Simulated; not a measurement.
InTe: pressure and energy less free atoms against volume scale

Results calculated with an electronic-structure code, not measured. Periodic Kohn-Sham DFT of a crystal at fixed atoms, scaled to volume_scale times the given cell; pressure positive in compression, energy less spherical unpolarised free atoms, largest_vzz the field gradient of largest size among the nuclei.

The cell before it is scaled or strained (space group Pm-3m, No. 221):
```
cell vectors (Å)
   3.6100     0.0000     0.0000
   0.0000     3.6100     0.0000
   0.0000     0.0000     3.6100
atoms (fractions of the cell vectors)
In  0.00000  0.00000  0.00000
Te  0.50000  0.50000  0.50000
```

Settings of every row: method all-electron LAPW; functional LDA; relativity scalar; k mesh 10x10x10; filling fermi-dirac; smearing width 0.05 eV; basis error target 1 meV/atom; nucleus gaussian.

Atom start moment: 0 on all atoms.

Limits: no spin-orbit coupling on heavy atoms.

```
row  volume scale  V (Å³/atom)  pressure (GPa)  energy less free atoms (eV/atom)
  1          0.94       22.112          14.356                           -3.4175
  2          0.96       22.582          12.098                           -3.4563
  3          0.98       23.052               ?                                 ?
  4          0.99       23.288           9.121                           -3.5029
  5             1       23.523           8.219                           -3.5156
  6          1.01       23.758           7.357                            -3.527
  7          1.02       23.993           6.536                           -3.5372
  8          1.04       24.464           5.024                           -3.5541
  9          1.06       24.934           3.682                           -3.5669
```

Question: what pressure and energy less free atoms should row 3 give?

Worked fit of pressure. Take u = (V_r/V)^(2/3) − 1 with V_r = 23.64 Å³ an atom, which is twice the finite (Eulerian) strain; such expansions in the strain, on which the Birch-Murnaghan equation of state is built, carry the rest volume and the bulk modulus. The shown rows have u = 0.04555, 0.031, 0.01005, 0.00331, -0.00331, -0.00983, -0.02258, -0.0349. Least squares give pressure = 7.781 + 129.205 × u + 331.66 × u² GPa; a straight line predicts inner rows, each left out in turn, worse (root mean square 0.17 against 0.0092 GPa). The rows lie off it by 0.002, -0.007, 0.008, 0.007, 0.000, -0.007, -0.009, 0.006 (root mean square 0.0064 GPa). The withheld row has u = 0.01693, so the fit gives 7.781 + 129.205 × (0.01693) + 331.66 × (0.01693)² = 10.064 GPa.

The calculation gave 10.065 GPa. The fit lies 0.001 GPa (0.0094 % of the column's range) below it, one unit of the last digit.

Worked fit of energy less free atoms. Take u = (V_r/V)^(2/3) − 1 with V_r = 23.64 Å³ an atom, which is twice the finite (Eulerian) strain; such expansions in the strain, on which the Birch-Murnaghan equation of state is built, carry the rest volume and the bulk modulus. The shown rows have u = 0.04555, 0.031, 0.01005, 0.00331, -0.00331, -0.00983, -0.02258, -0.0349. Least squares give energy less free atoms = −3.52143 + 1.7206 × u + 12.127 × u² + 4.2 × u³ eV/atom; a parabola predicts inner rows, each left out in turn, worse (root mean square 7e-05 against 3.5e-05 eV/atom). All shown rows lie on it to the printed digit. The withheld row has u = 0.01693, so the fit gives −3.52143 + 1.7206 × (0.01693) + 12.127 × (0.01693)² + 4.2 × (0.01693)³ = -3.4888 eV/atom.

The calculation gave -3.4888 eV/atom. The fit meets it to the printed digit.

Run times: 9 timed runs behind this (inputs of 2 atoms) took 18 to 25 s of wall time each (median 19 s), on one thread of Arm Neoverse V2. Launch command: `dft run input.yaml --threads 1 --pin off --max-ram 3072MiB --backend cpu --events-out ev --progress --plain --runs-dir out`. The hosts were shared, so the times are rough. The program was a development build.
